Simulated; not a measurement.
ZnIn2Te4 (started from an entry of an open crystallographic database), relaxed with r2SCAN. It is tetragonal, I-4 (No. 82); a = 6.202 Å, c = 12.488 Å in the conventional setting, 34.31 Å³ an atom. Zn is surrounded by 4 Te at 2.67 Å; In is surrounded by 4 Te at 2.82 Å; Te is surrounded by 1 Zn at 2.67 Å and 2 In at 2.82 Å.

```cif
data_structure
_symmetry_space_group_name_H-M 'I-4'
_symmetry_Int_Tables_number 82
_cell_length_a 6.2018
_cell_length_b 6.2018
_cell_length_c 12.4879
_cell_angle_alpha 90.000
_cell_angle_beta 90.000
_cell_angle_gamma 90.000
_cell_volume 480.32
loop_
_atom_site_label
_atom_site_type_symbol
_atom_site_symmetry_multiplicity
_atom_site_Wyckoff_symbol
_atom_site_fract_x
_atom_site_fract_y
_atom_site_fract_z
_atom_site_occupancy
Zn1 Zn 2 a 0.00000 0.00000 0.00000 1
In1 In 2 b 0.50000 0.50000 0.00000 1
In2 In 2 c 0.00000 0.50000 0.25000 1
Te1 Te 8 g 0.26212 0.21652 0.13095 1
```

4 runs of a plane-wave code on this cell differ in the functional (and in the settings that go with it). Levels are in eV from each run's valence top; v1 is the last filled band, c1 the first empty one.

Run A, mean stress 0.0 GPa (compression positive):

| point | v4 | v3 | v2 | v1 | c1 | c2 |
| --- | --- | --- | --- | --- | --- | --- |
| Γ | -2.06 | -0.07 | 0.00 | 0.00 | 1.69 | 2.31 |
| X | -1.08 | -0.71 | -0.58 | -0.52 | 1.88 | 2.12 |
| P | -1.13 | -1.07 | -0.58 | -0.57 | 2.33 | 2.36 |

Run B, mean stress +1.2 GPa (compression positive):

| point | v4 | v3 | v2 | v1 | c1 | c2 |
| --- | --- | --- | --- | --- | --- | --- |
| Γ | -1.90 | -0.07 | 0.00 | 0.00 | 0.94 | 1.62 |
| X | -1.00 | -0.64 | -0.55 | -0.50 | 1.18 | 1.40 |
| P | -1.05 | -0.99 | -0.55 | -0.55 | 1.62 | 1.65 |

Run C, mean stress 0.0 GPa (compression positive):

| point | v4 | v3 | v2 | v1 | c1 | c2 |
| --- | --- | --- | --- | --- | --- | --- |
| Γ | -1.96 | -0.07 | 0.00 | 0.00 | 1.36 | 1.91 |
| X | -1.04 | -0.66 | -0.55 | -0.48 | 1.51 | 1.74 |
| P | -1.07 | -1.03 | -0.55 | -0.55 | 1.94 | 1.97 |

Run D, mean stress -0.2 GPa (compression positive):

| point | v4 | v3 | v2 | v1 | c1 | c2 |
| --- | --- | --- | --- | --- | --- | --- |
| Γ | -2.11 | -0.08 | 0.00 | 0.00 | 2.28 | 2.96 |
| X | -1.10 | -0.73 | -0.60 | -0.54 | 2.50 | 2.74 |
| P | -1.16 | -1.09 | -0.61 | -0.59 | 2.96 | 3.00 |

Task: Match the runs to PBE, r2SCAN, HSE06, PBE0.

Result: A is HSE06, B is PBE, C is r2SCAN, D is PBE0. In order of the gap: PBE 0.94, r2SCAN 1.36, HSE06 1.69, PBE0 2.28 eV.

No spin polarisation and no zero-point or thermal motion.

No spin-orbit coupling is included; it can move band edges with weight on the heavy atoms by tenths of an eV.

The stress of a hybrid is loosely converged in these runs.

Wall-clock times with 7 atoms in the input: PBE band structure, 39 s on 2 threads; r2SCAN single point, 41 s on 2 threads; PBE relaxation, 98 s on 2 threads; HSE06 single point, 1.8 min on one NVIDIA H100 GPU, with 2 threads; PBE0 single point, 1.9 min on one NVIDIA H100 GPU, with 2 threads; r2SCAN relaxation, 2.5 min on 2 threads. They ran on 2 threads of AMD EPYC 7R13 (Zen 3), plus one NVIDIA H100 GPU for 2 of the runs. Launch command of the longest: `dft run input.yaml --threads 2 --pin off --max-ram 20275MiB --backend cpu --events-out ev --progress --plain --runs-dir out`. Each time covers all that its run computed. The hosts were shared, and the program was a development build.
